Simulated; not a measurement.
Input file:

```yaml
crystal:
  lattice:
    - [0.0, 3.393, 3.393]
    - [3.393, 0.0, 3.393]
    - [3.393, 3.393, 0.0]
  atoms:
    - { symbol: Li, position: [0.0, 0.0, 0.0] }
    - { symbol: Li, position: [0.25, 0.25, 0.25] }
    - { symbol: In, position: [0.5, 0.5, 0.5] }
    - { symbol: In, position: [0.75, 0.75, 0.75] }
basis:
  ecutwfc: 420
kpoints:
  mp_grid: { grid: [12, 12, 12] }
hamiltonian:
  xc: pbesol
scf:
  occupations: { method: gaussian, width: 0.1 }
output:
  forces: true
  stress: true
  eigenvalues: true
  populations: true
```

Command:
```bash
dft run input.yaml --threads 1 --pin off --max-ram 2560MiB --backend cpu --events-out ev --progress --plain --runs-dir out
```

Theory: DFT PBEsol, scalar-relativistic, plane waves, PAW.

Abridged output (final results; tables in files aren't shown):

```
SCF 1 converged in 7 iterations: F = -11458.023632 eV  dr2 = 3.74e-9
SCF converged after 7 iterations
Free energy (F): -11458.023632 eV
Harris-Foulkes:  -11458.023632 eV  (|F-HF|=1.16e-9)
Internal energy: -11458.019893 eV  (E = F + TS)
E sigma→0 (E₀):  -11458.021762 eV
Entropy (-TS):   -0.003738 eV (-0.935 meV/atom)
Fermi energy:    8.432290 eV
--- Per-component energies (eV) ---
  E_band       = -251.732323
  E_kinetic    = 531.345295
  E_local      = -2714.640343  (includes V_loc(G=0)·N_el)
  E_nonlocal   = 667.825553
  E_hartree    = 1059.732350
  E_xc         = -449.590040
  E_vxc        = -229.176265  (∫ρ·V_xc dr)
  E_paw        = -8205.423513  (= ΣΔE_a)
  E_vpaw       = -626.552790  (= ΣTr[D̂ρ^β])
  E_aug_tail   = 0.000078  (compensation charges beyond the density's cutoff)
  E_ewald      = -2347.741079
  E_core_change = 0.471805  (= ΣΔE_core)
  E_smearing   = -0.003738  (= −TS)
--- Forces (eV/Å), atoms counted from 1 ---
  atom   1  Li     0.00000000     0.00000000     0.00000000
  atom   2  Li     0.00000000     0.00000000     0.00000000
  atom   3  In     0.00000000     0.00000000     0.00000000
  atom   4  In     0.00000000     0.00000000     0.00000000
--- Stress (GPa, compression-positive) ---
       -0.123497       0.000000       0.000000
        0.000000      -0.123497       0.000000
        0.000000       0.000000      -0.123497
  P = ⅓ Tr σ = -0.1235 GPa (-1.235 kbar)
--- Band table (eV; the first three rows and the last of 72) ---
  k-point 0: bands = ["-38.4776", "-38.4576", "-6.8076", "-6.8076", "-6.8076", "-6.7566", "-6.7566", "-6.3928", "-6.3928", "-6.3928", "-6.3281", "-6.3281", "-0.9119", "8.9874", "9.0746", "9.0746", "9.0746", "9.4554", "9.4554", "9.4554"]
  k-point 1: bands = ["-38.4773", "-38.4579", "-6.8172", "-6.8172", "-6.8059", "-6.7440", "-6.7440", "-6.3984", "-6.3984", "-6.3953", "-6.3239", "-6.3239", "-0.8500", "7.6659", "8.7004", "8.7004", "9.1095", "9.8901", "9.8901", "10.6482"]
  k-point 2: bands = ["-38.4766", "-38.4586", "-6.8319", "-6.8319", "-6.8013", "-6.7215", "-6.7215", "-6.4099", "-6.4099", "-6.4018", "-6.3158", "-6.3158", "-0.6659", "6.2931", "8.2849", "8.2849", "8.9177", "10.2786", "10.2786", "11.4597"]
  k-point 71: bands = ["-38.4675", "-38.4675", "-6.8928", "-6.8928", "-6.6578", "-6.6578", "-6.5589", "-6.5589", "-6.4958", "-6.4958", "-6.2519", "-6.2519", "2.1182", "2.1182", "5.0402", "5.0402", "10.3496", "10.3496", "11.6818", "11.6818"]
--- Löwdin populations: 4 sites ---
  site symbol q [e]
     0     Li      2.2752
     1     Li      2.2752
     2     In     13.6567
     3     In     13.6567
  spilling = 0.004257 (of n_electrons = 32.000000)
```

The run converged.

It took 8.2 s on 1 thread of Arm Neoverse V1 (shared host), peak memory 0.38 GiB.